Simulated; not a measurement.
An input (plane waves, PAW) for CuF2 that has something wrong with it:

```yaml
crystal:
  lattice:
    - [3.3437118241, 3.53e-08, 0.0285883464]
    - [4.72e-08, 4.5233773199, 4.24e-08]
    - [-2.7580321366, 1.4e-08, 4.527620093]
  atoms:
    - { symbol: cu, position: [0.0, 0.0, 0.0], spin: 1.0 }
    - { symbol: Cu, position: [0.0, 0.5, 0.5], spin: -1.0 }
    - { symbol: F, position: [0.2473773611, 0.3012140716, 0.2905115391] }
    - { symbol: F, position: [0.7526226365, 0.8012140851, 0.20948846] }
    - { symbol: F, position: [0.7526226389, 0.6987859284, 0.7094884609] }
    - { symbol: F, position: [0.2473773635, 0.1987859149, 0.79051154] }
basis:
  ecutwfc: 500
  ecutrho_ratio: 4
kpoints:
  mp_grid: { grid: [10, 6, 6] }
hamiltonian:
  xc: r2scan
scf:
  occupations: { method: gaussian, width: 0.05 }
  max_iter: 75
output:
  forces: true
  stress: true
magnetization:
  spin_polarized: true
```

Launched as:
```sh
dft run input.yaml --threads 4 --pin off --max-ram 7168MiB --backend cpu --events-out ev --progress --plain --runs-dir out
```

What is wrong with it?

An unknown element. Against the sound input: crystal.atoms[0].symbol: "Cu" → "cu" (the cap on iterations is only a precaution).

What the program printed:

```
Error: YAML parse error: error: line 7 column 17: `cu` is not an element symbol (H … Og, case-exact)
```

The input was refused before any iteration. Cost: 0.02 s on 4 threads of Arm Neoverse V2, on a shared host, peak memory 0.02 GiB. The run before the change (r²SCAN, 500 eV, 10×6×6 mesh) gave:

| run | P (GPa) | gap on the mesh (eV) | cell moment (μB) | largest force component (eV/Å) |
| --- | --- | --- | --- | --- |
| sound | 0.1 | 1.26 | 0.00 | 0.001 |

The two runs also differ in their start: the sound one had the moments 0.82, -0.82, 0.00, 0.00, 0.00, 0.00 μB typed, and went on from the state of an earlier run.

The chain of runs began from a cell as deposited in COD, expanded in volume.

Of that run: Semilocal functionals underestimate band gaps, commonly by a third or more. The run wasn't fully tested for a lower electronic state.
